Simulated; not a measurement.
## NbAs2: a faulty run and its cure

The input below was meant for crystalline NbAs2, with PBEsol, plane waves and PAW.

```yaml
crystal:
  lattice:
    - [4.684, -1.698, 0.0]
    - [4.684, 1.698, 0.0]
    - [-3.83093, 0.0, 6.79326]
  atoms:
    - { symbol: Nb, position: [0.1574, 0.1574, 0.1965] }
    - { symbol: Nb, position: [0.86, 0.86, 0.472] }
    - { symbol: As, position: [0.4059, 0.4059, 0.1084] }
    - { symbol: As, position: [0.5941, 0.5941, 0.8916] }
    - { symbol: As, position: [0.8426, 0.8426, 0.8035] }
    - { symbol: As, position: [0.14, 0.14, 0.528] }
basis:
  ecutwfc: 420
kpoints:
  mp_grid: { grid: [12, 12, 6] }
hamiltonian:
  xc: pbesol
scf:
  occupations: { method: gaussian, width: 0.1 }
  max_iter: 89
output:
  forces: true
  stress: true
  eigenvalues: true
```

Command:

```bash
dft run input.yaml --threads 1 --pin off --max-ram 2560MiB --backend cpu --events-out ev --progress --plain --runs-dir out
```

The program printed (HF is the Harris–Foulkes energy, dr2 the density residual in eV):

```text
Pseudopotential: Nb, paw, valence charge 13, recommended cutoff 420 eV (normal)
Pseudopotential: As, paw, valence charge 15, recommended cutoff 420 eV (normal)
Crystal: 6 atoms, lattice volume = 108.059 Å³
Basis set: ecut = 420 eV, 2131 PW (Γ), exchange–correlation on 72×72×108 points (8 copies of the dense FFT grid, shifted against one another)
Bands: 52, of which v1, the nominal top of the filled ones, is band 43 counted from 1 (42 counted from 0)
Symmetry: 2 space group operations
Space group: Cm (ITA 8), of the structure as read, at distance tolerance 4.8e-5 Å
k-points: 242 of 864 (time reversal used)
PAW frozen core: Nb, regenerated for the run's functional, and the local potential with it (the file was generated under x = pbe(κ = 0.804, μ = 0.2195), c = pbe(β = 0.0667))
PAW frozen core: As, regenerated for the run's functional, and the local potential with it (the file was generated under x = pbe(κ = 0.804, μ = 0.2195), c = pbe(β = 0.0667))
Initial density: superposition of atomic densities, corrected by the library's trained network
SCF iter   1: HF=-28242.476336 eV  Δρ=6.24e-3  dr2=6.44e-2
SCF iter   2: HF=-28242.468498 eV  Δρ=3.62e-3  dr2=2.19e-2
SCF iter   3: HF=-28242.465426 eV  Δρ=4.98e-4  dr2=4.85e-4
SCF iter   4: HF=-28242.465321 eV  Δρ=2.18e-4  dr2=8.59e-5
SCF iter   5: HF=-28242.465397 eV  Δρ=6.36e-5  dr2=1.11e-5
SCF iter   6: HF=-28242.465394 eV  Δρ=2.40e-5  dr2=1.21e-6
SCF iter   7: HF=-28242.465394 eV  Δρ=7.12e-6  dr2=1.53e-7
SCF iter   8: F=-28242.465394 eV  HF=-28242.465394 eV  Δρ=3.44e-6  dr2=1.99e-8
SCF 1 converged in 8 iterations: F = -28242.465394 eV  dr2 = 1.99e-8
SCF converged after 8 iterations
Free energy (F): -28242.465394 eV
E sigma→0 (E₀):  -28242.456231 eV
Entropy (-TS):   -0.018326 eV (-3.054 meV/atom)
Fermi energy:    14.849588 eV
--- Forces (eV/Å), atoms counted from 1 ---
  atom   1  Nb     0.00105140     0.00000000    -1.93146540
  atom   2  Nb    -1.30010851     0.00000000     1.31569205
  atom   3  As    -0.58777968     0.00000000     1.67594666
  atom   4  As     0.39491198     0.00000000    -0.46078052
  atom   5  As    -0.29846408     0.00000000     0.36171155
  atom   6  As     1.79038039     0.00000000    -0.96103820
--- Stress (GPa, compression-positive) ---
        3.443003      -0.000000       6.455988
       -0.000000       2.482128      -0.000000
        6.455989      -0.000000       5.249161
  P = ⅓ Tr σ = 3.7248 GPa (37.248 kbar)
```

Question: The run converged, but its numbers aren't those of the intended crystal and state. Why?

Answer: The fault is two atoms' positions swapped. Two unlike atoms sit on each other's sites. The cure is the atoms on their own sites.

Fix (which also takes the iteration limit of the reference run):

```diff
 crystal:
   atoms:
-    - { symbol: Nb, position: [0.86, 0.86, 0.472] }
+    - { symbol: Nb, position: [0.8426, 0.8426, 0.8035] }
-    - { symbol: As, position: [0.8426, 0.8426, 0.8035] }
+    - { symbol: As, position: [0.86, 0.86, 0.472] }
 scf:
-  max_iter: 89
```

Result of the mended run: a pressure of -2.37 GPa, no gap. The faulty run's energy lay 680 meV per atom higher.

Time of the mended run: 39 s on 1 thread of Intel(R) Xeon(R) 6975P-C (Granite Rapids) (shared host), peak memory 1.1 GiB.